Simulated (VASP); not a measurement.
Crystal: HfPbO3.

```
Pb Hf O
1.0
     4.15548    0.00000    0.00000
     0.00000    4.15548    0.00000
     0.00000    0.00000    4.15548
Pb Hf O
1 1 3
Direct
  0.00000 0.00000 0.00000
  0.50000 0.50000 0.50000
  0.50000 0.50000 0.00000
  0.50000 0.00000 0.50000
  0.00000 0.50000 0.50000
```

The cell comes from a database or a generator and needn't be the stable form of this composition.

* Program: VASP 6.6.1
* Task: single point
* Functional: PBE
* Potentials or basis: VASP PAW PBE potentials, release 64 (Pb_d, Hf_pv, O)
* Cutoff: 520 eV
* k mesh: 7 × 7 × 7
* Occupations: fermi-dirac, width 0.05 eV
* Spin: no spin polarisation

On this cell: pressure -0.4 GPa; largest force zero by symmetry; band gap on the k mesh 2.70 eV, indirect (least direct gap 2.84 eV).

The same run follows on a disturbed copy (atoms moved at random, drawn with an rms of 0.05 Å):

```
Pb Hf O
1.0
     4.15548    0.00000    0.00000
     0.00000    4.15548    0.00000
     0.00000    0.00000    4.15548
Pb Hf O
1 1 3
Direct
  0.98970 0.99872 0.99316
  0.50978 0.50098 0.49812
  0.50494 0.50292 0.99597
  0.50696 0.99911 0.49394
  0.99465 0.50871 0.50084
```

Q: What does the disturbed cell give?

A: The energy moves by +5.2 meV/atom; pressure 0.1 GPa; largest force 0.823 eV/Å; band gap on the k mesh 2.70 eV, indirect (least direct gap 2.84 eV).

Forces on the atoms (eV/Å):
```
Pb  -0.027 -0.080 -0.004
Hf  -0.707 -0.083 -0.120
O   -0.039 -0.033  0.103
O   -0.049  0.256  0.027
O    0.821 -0.059 -0.006
```

Stress tensor (GPa, compression positive):
```
 0.49 -0.02  0.01
-0.02 -0.15 -0.01
 0.01 -0.01 -0.17
```

Caveats: spin-orbit coupling is left out, which as a rule narrows the gap of such compounds by several tenths of an eV; an odd mesh through Γ misses points on the zone boundary, where band edges often lie.

Of two timed runs behind this (PBE single point; inputs of 5 atoms), the shorter took 28 s of wall time and the longer 3.4 min, on one MPI rank of Intel Xeon Platinum 8559C (Emerald Rapids). Launch command: `mpirun -np 1 vasp_std > vasp.out`. The hosts were shared with other jobs, which can slow a run.
